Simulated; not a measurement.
## Straining NbIr

The calculation used DFT PBE, scalar-relativistic, plane waves, PAW. Settings: 420 eV cutoff, 14×14×12 k-mesh, Gaussian smearing of 0.10 eV, no spin polarisation.

Starting point, cell and atoms relaxed:

```yaml
crystal:
  lattice:
    - [2.87359, 0.00000, 0.00000]
    - [0.00000, 2.87359, 0.00000]
    - [0.00000, 0.00000, 3.88968]
  atoms:
    - { symbol: Nb, position: [0.50000, 0.50000, 0.50000] }
    - { symbol: Ir, position: [0.00000, 0.00000, 0.00000] }
```

Deformation: c alone is stretched, the rest of the cell is held and the atoms relax, all within the symmetry that the strain leaves. Energies are extrapolated to zero smearing.

Spin–orbit coupling is left out, which can shift energies with elements as heavy as these.

**Question.** Give the structure at -2.0 %.

**Answer.**
```yaml
crystal:
  lattice:
    - [2.87359, 0.00000, 0.00000]
    - [0.00000, 2.87359, 0.00000]
    - [0.00000, 0.00000, 3.81189]
  atoms:
    - { symbol: Nb, position: [0.50000, 0.50000, 0.50000] }
    - { symbol: Ir, position: [0.00000, 0.00000, 0.00000] }
```
Space group P4/mmm (123), 8.8 meV/atom over the relaxed crystal.

Time and hardware: 7 of the runs behind this (PBE single point; inputs of 2 atoms) took 4 to 9.4 s of wall time each (median 4.4 s), on one thread (processor not recorded). The program was a development build.
